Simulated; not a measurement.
# Relaxing SrPb

Method: DFT r2SCAN, scalar-relativistic, plane waves, PAW. Cutoff 500 eV, Γ-centred k mesh, Gaussian smearing, no spin polarisation in the final step.

The start is a database structure of SrPb, space group Cmcm (No. 63).

```yaml
crystal:
  lattice:
    - [2.50900, -6.11500, 0.00000]
    - [2.50900, 6.11500, 0.00000]
    - [0.00000, 0.00000, 4.64800]
  atoms:
    - { symbol: Sr, position: [0.86800, 0.13200, 0.75000] }
    - { symbol: Sr, position: [0.13200, 0.86800, 0.25000] }
    - { symbol: Pb, position: [0.57800, 0.42200, 0.75000] }
    - { symbol: Pb, position: [0.42200, 0.57800, 0.25000] }
```

Steps on the 4×4×4 mesh (4 atoms). 4 of 4 steps are shown, and the free energy counts from the last. Trial steps that were taken back and renewals of the plane-wave basis can be among the rows.

```csv
step,ΔF (meV/atom),V (Å³/atom),P (GPa),largest force component (eV/Å)
1,16.4,35.66,1.55,0.518
2,3.2,37.05,-0.28,0.270
3,0.1,37.00,-0.14,0.025
4,0.0,37.00,-0.13,0.025
```

Steps on the 10×10×10 mesh (4 atoms). 4 of 5 steps are shown, and the free energy counts from the last.

```
step  ΔF (meV/atom) V (Å³/atom) P (GPa) largest force component (eV/Å)
   1            6.8        37.00    -0.25                           0.148
   2            0.7        36.56    -0.05                           0.046
   3            0.1        36.42     0.10                           0.011
   5            0.0        36.52     0.00                           0.000
```

A final relaxation ran on a 10×10×10 mesh. The relaxed crystal, Cmcm (No. 63):

```cif
data_structure
_symmetry_space_group_name_H-M 'Cmcm'
_symmetry_Int_Tables_number 63
_cell_length_a 5.1161
_cell_length_b 12.2362
_cell_length_c 4.6667
_cell_angle_alpha 90.000
_cell_angle_beta 90.000
_cell_angle_gamma 90.000
_cell_volume 292.15
loop_
_atom_site_label
_atom_site_type_symbol
_atom_site_symmetry_multiplicity
_atom_site_Wyckoff_symbol
_atom_site_fract_x
_atom_site_fract_y
_atom_site_fract_z
_atom_site_occupancy
Sr1 Sr 4 c 0.00000 0.13255 0.25000 1
Pb1 Pb 4 c 0.00000 0.41559 0.25000 1
```

| Item | Value |
| --- | --- |
| Volume per atom | 36.52 Å³ |
| Density | 6.70 g/cm³ |
| Energy over the elements | -0.73 eV/atom |
| Gap on the 10×10×10 mesh | 0 eV (a metal) |

The zero of energy is the elements' standard structures at the same level; no fitted shifts are applied.

The final run used a 10×10×10 mesh on its 4-atom cell and 0.10 eV smearing. For metals, differences of a few meV/atom aren't resolved. Spin–orbit coupling is left out.

A structure relaxed within its symmetry needn't be a true minimum.

Cost: 3 runs of about 20 core-minutes in all, on AMD EPYC (Zen 3) (shared hosts).